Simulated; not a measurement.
K-39 NMR of the central transition in K₃SO₄F

Cell: a Materials Project structure (computed, not necessarily an observed phase).

```xyz
18
Lattice="-3.6950 3.6950 5.5321 3.6950 -3.6950 5.5321 3.6950 3.6950 -5.5321" Properties=species:S:1:pos:R:3 pbc="T T T"
K     5.1210    1.4260    0.0000
K     0.0000    0.0000    8.2982
K     1.4260    2.2690    0.0000
K    -1.4260    2.2690    5.5321
K     2.2690    1.4260    5.5322
K     0.0000    0.0000    2.7661
S     0.0000    3.6950    2.7661
S     3.6950    0.0000    2.7661
O     4.5541   -0.8591    1.8937
O     4.5541    0.8591    3.6385
O     0.8591    4.5541    1.8937
O     2.8359   -0.8591    3.6385
O     2.8359    0.8591    1.8937
O    -0.8591    2.8359    1.8937
O     0.8591    2.8359    3.6385
O    -0.8591    4.5541    3.6385
F     0.0000    0.0000    5.5321
F     0.0000    0.0000    0.0000
```

Atom numbers follow the list; atoms alike are taken as one site, whose name carries the number of the first.

Computed with an electronic-structure code: DFT, r2SCAN, plane waves and PAW, scalar-relativistic, 500 eV cutoff, Γ-centred 5×5×5 k-points, Fermi–Dirac smearing 0.02 eV.

K-39 has I = 3/2 and Q = 60.30 mb (Pyykkö 2018); at 18.8 T its Larmor frequency is ν₀ = 37.4 MHz. Only the quadrupole interaction is simulated: positions count from each site's isotropic chemical shift, and J coupling is left out, as are shift anisotropy and dipolar coupling, which fast spinning averages.

Simulated pattern of one K site (fast magic-angle spinning, Gaussian broadening 0.7 kHz):

offset (kHz), height and a bar:
```
   -14.61          0 
   -14.22          1 
   -13.84          5 #
   -13.46          8 ##
   -13.08          9 ###
   -12.70          9 ###
   -12.32         10 ###
   -11.94         10 ###
   -11.55         10 ###
   -11.17         12 ###
   -10.79         19 ######
   -10.41         29 #########
   -10.03         35 ##########
    -9.65         38 ###########
    -9.26         40 ############
    -8.88         44 #############
    -8.50         51 ###############
    -8.12         68 ####################
    -7.74         95 #############################
    -7.36         99 ##############################
    -6.98         84 #########################
    -6.59         75 #######################
    -6.21         72 ######################
    -5.83         71 #####################
    -5.45         72 ######################
    -5.07         75 #######################
    -4.69         83 #########################
    -4.30         96 #############################
    -3.92        100 ##############################
    -3.54         86 ##########################
    -3.16         73 ######################
    -2.78         65 ###################
    -2.40         59 ##################
    -2.02         55 #################
    -1.63         52 ################
    -1.25         48 ##############
    -0.87         39 ############
    -0.49         18 #####
    -0.11          3 #
     0.27          0
```

(1) Which |C_Q| and η does the pattern imply?

## Answers

(1) The pattern spans 13.3 kHz before broadening and its centre of gravity is at -5.73 kHz, which fixes P_Q; the places of the horns and steps fix η. That gives P_Q = 2.93 MHz, |C_Q| = 2.83 MHz and η = 0.45, the values that the calculation gives site K1 (2 F at 2.68 Å, 6 O at 2.75–3.02 Å). The other sites have |C_Q| = 2.07 MHz. The sign of C_Q can't be read from the pattern.

The largest force is 0.5 eV/Å, so the atoms aren't at the calculated equilibrium and relaxing them would move these values.

Run time: the run behind this (18 atoms in its input) needed 27 s of wall time on one thread of AMD EPYC 9R45 (Zen 5). Launch command: `dft run input.yaml --threads 1 --pin off --max-ram 2560MiB --backend cpu --events-out ev --progress --plain --runs-dir out`. The host was shared with other jobs. The program was a development build.
